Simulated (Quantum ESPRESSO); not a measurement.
TaF3, 4 atoms in the cell. The structure is cubic, space group Pm-3m (No. 221). Conventional cell: a = 3.901 Å, b = 3.901 Å, c = 3.901 Å, α = 90.00°, β = 90.00°, γ = 90.00°. Ta (site symmetry m-3m) is surrounded by 6 F at 1.95 Å. Around F (site symmetry 4/mmm) lie 2 Ta at 1.95 Å. 

```yaml
Program: Quantum ESPRESSO 7.5
Task: single point
Functional: PBE
Potentials_or_basis: SSSP 1.3 efficiency PBE
Cutoff: 748 eV
Density_cutoff: 5987 eV
k_mesh: 7 × 7 × 7
Occupations: fermi-dirac, width 0.05 eV
Spin: no spin polarisation
Mixing_beta: 0.5
Most_SCF_iterations: 120
SCF_threshold: 8e-10 Ry
```

Potentials or basis: SSSP 1.3 efficiency PBE.

The run is started by

```sh
$ OMP_NUM_THREADS=1 python run.py
```

Hardware: 1 thread of Intel(R) Xeon(R) 6975P-C (Granite Rapids) (shared host).

Question: How long does it take, and how much memory?

Answer: It took 19 s on 1 thread of Intel(R) Xeon(R) 6975P-C (Granite Rapids) (shared host), peak memory 0.45 GiB. Counts: scf iterations 8, bands 25, k points 20, g dense 62525.
